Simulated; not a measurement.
# SnSb: equation of state

One table from this session's results is given with a row withheld; the runs are named, their logs left out.

Computed with an electronic-structure code (DFT LDA, scalar-relativistic, unless a step's input says otherwise).

## The starting structure

It takes space group R-3m (No. 166, trigonal). The conventional cell has a = 4.307 Å, b = 4.307 Å, c = 10.721 Å, α = 90.00°, β = 90.00°, γ = 120.00°. Sn (site symmetry -3m) is surrounded by 6 Sb at 3.06 Å. Around Sb (site symmetry -3m) lie 6 Sn at 3.06 Å.

As a file:

```cif
data_structure
_symmetry_space_group_name_H-M 'P 1'
_symmetry_Int_Tables_number 1
_cell_length_a 4.3537
_cell_length_b 4.3537
_cell_length_c 4.3537
_cell_angle_alpha 59.289
_cell_angle_beta 59.289
_cell_angle_gamma 59.289
_cell_volume 57.41
loop_
_atom_site_label
_atom_site_type_symbol
_atom_site_fract_x
_atom_site_fract_y
_atom_site_fract_z
_atom_site_occupancy
Sn1 Sn 0.00000 0.00000 0.00000 1
Sb1 Sb 0.50000 0.50000 0.50000 1
```

Structure: COD 9013158, as refined from experiment and not relaxed.

Atoms are numbered in the order of the input: Sn1, Sb2.

The first run:

Input file input.yaml:

```yaml
crystal:
  lattice:
    - [2.1094543712, 1.217894049, 3.5007934879]
    - [-2.1094543712, 1.217894049, 3.5007934879]
    - [0.0, -2.435788098, 3.5007934879]
  atoms:
    - { symbol: Sn, position: [0.0, 0.0, 0.0] }
    - { symbol: Sb, position: [0.5, 0.5, 0.5] }
kpoints:
  mp_grid: { grid: [12, 12, 12] }
  band_path:
    path:
      - [0.0, 0.0, 0.0]
      - [0.5, 0.5, 0.5]
      - [0.7526479674, 0.2473520326, 0.5]
      - [0.5, -0.2473520326, 0.2473520326]
      - [0.5, 0.0, 0.0]
      - [0.0, 0.0, 0.0]
      - [0.3736760163, -0.3736760163, 0.0]
      - [0.6263239837, 0.0, 0.3736760163]
      - [0.5, 0.0, 0.5]
    npoints: 5
scf:
  occupations: { method: fermi_dirac, width: 0.05 }
hamiltonian:
  xc: lda
  pseudopotentials: { kind: all_electron, lapw: { basis_error: 0.0005 } }
output:
  forces: true
  stress: true
  eigenvalues: true
```

The run is started by

```console
$ dft run input.yaml --threads 1 --pin off --max-ram 3072MiB --backend cpu --events-out ev --progress --plain --runs-dir out
```

Steps of the session up to this table: Volume × 0.94, LAPW; Volume × 0.94, PAW; Volume × 0.94, crystal datasets; Volume × 0.98, LAPW; Volume × 0.98, PAW; Volume × 0.98, crystal datasets; Volume × 1.01, LAPW; Volume × 1.01, PAW; Volume × 1.01, crystal datasets; Volume × 1.04, LAPW; Volume × 1.04, PAW; Volume × 1.04, crystal datasets.

One of the session's tables, all rows but one given; the rest of the session is left out.

| method | volume (Å³/atom) | pressure (GPa) |
| --- | --- | --- |
| LAPW | 26.982 | 1.35 |
| LAPW | 28.130 | -1.27 |
| LAPW | 28.704 | -2.36 |
| LAPW | 28.991 | -2.86 |
| LAPW | 29.852 | -4.17 |
| PAW | 26.982 | 1.33 |
| PAW | 28.130 | -1.30 |
| PAW | 28.704 | -2.39 |
| PAW | 28.991 | ? |
| PAW | 29.852 | -4.19 |
| crystal datasets | 26.982 | 1.35 |
| crystal datasets | 28.130 | -1.27 |
| crystal datasets | 28.704 | -2.36 |
| crystal datasets | 28.991 | -2.86 |
| crystal datasets | 29.852 | -4.17 |

Q: Estimate the row for PAW, 28.991 from the others.

The run gave: pressure (GPa): -2.88. In the column «pressure (GPa)» it lies between crystal datasets, 29.852 (-4.17) and LAPW, 28.991 (-2.86).

Caveats from the session: Shape and positions are held, so a fully relaxed modulus can be lower. Spin-orbit coupling is left out, though the cell holds Sb; in elements this heavy it can shift bands and gaps by tenths of an eV. Warnings in the runs' records: gradients without spin orbit, crystal datasets made.

Run times: 15 timed runs behind this (inputs of 2 atoms) needed 12 to 72 s of wall time each (median 25 s), on one thread of Arm Neoverse V1. The hosts were shared, and the program was a development build.
